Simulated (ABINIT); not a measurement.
Write the native input for ABINIT 10.8.3 (patched build) that does the following.

```yaml
Task: single point
Functional: PBE
Potentials_or_basis: PseudoDojo NC SR PBE v0.4.1 standard
Cutoff: 952 eV
k_mesh: 5 × 5 × 5
Occupations: fermi-dirac, width 0.05 eV
Spin: no spin polarisation
```

Crystal: WO3.

```
CELL_PARAMETERS angstrom
3.80620 0.00000 0.00000
0.00000 3.80620 0.00000
0.00000 0.00000 3.80620
ATOMIC_POSITIONS crystal
W 0.00000 0.00000 0.00000
O 0.50000 0.00000 0.00000
O 0.00000 0.50000 0.00000
O 0.00000 0.00000 0.50000
```

The cell comes from a database or a generator and needn't be the stable form of this composition.

The input as run:

run.abi

```
# Pseudopotentials
pp_dirpath "./"
pseudos "W.upf, O.upf"

# Structure
acell 3*1.0 Angstrom
rprim
     3.8062047500     0.0000000000     0.0000000000
     0.0000000000     3.8062047500     0.0000000000
     0.0000000000     0.0000000000     3.8062047500
ntypat 2
znucl 74 8
natom 4
typat 1 2 2 2
xred
     0.0000000000     0.0000000000     0.0000000000
     0.5000000000     0.0000000000     0.0000000000
     0.0000000000     0.5000000000     0.0000000000
     0.0000000000     0.0000000000     0.5000000000

# Plane-wave basis
ecut 35.0

# k points
kptopt 1
ngkpt 5 5 5
nshiftk 1
shiftk 0.0 0.0 0.0

# Exchange and correlation
ixc 11

# Bands and occupations
nband 20
occopt 3
tsmear 0.05 eV

# SCF cycle
nstep 100
tolvrs 1.0e-10

# Output
iomode 3
prtwf 0
prteig 0
prtebands 0
enunit 2
prtden 1
prtvha 1
prtvclmb 1
prtpot 1
prtelf 1
```

Potentials or basis: PseudoDojo NC SR PBE v0.4.1 standard.

The run is started by

```console
$ mpirun --bind-to none -np 4 abinit run.abi > log 2>&1
```

Results of the run:

- Band gap on the k mesh: 0.77 eV, indirect (least direct gap 1.70 eV)
- Valence electrons inside the program's atomic spheres: W 9.94; O 6.35

Caveat: spin-orbit coupling is left out, which moves the levels of the heavy elements; an odd mesh through Γ misses points on the zone boundary, where band edges often lie.

It took 12 s on 4 MPI ranks on Arm Neoverse V1 (shared host), peak memory 0.28 GiB a rank.
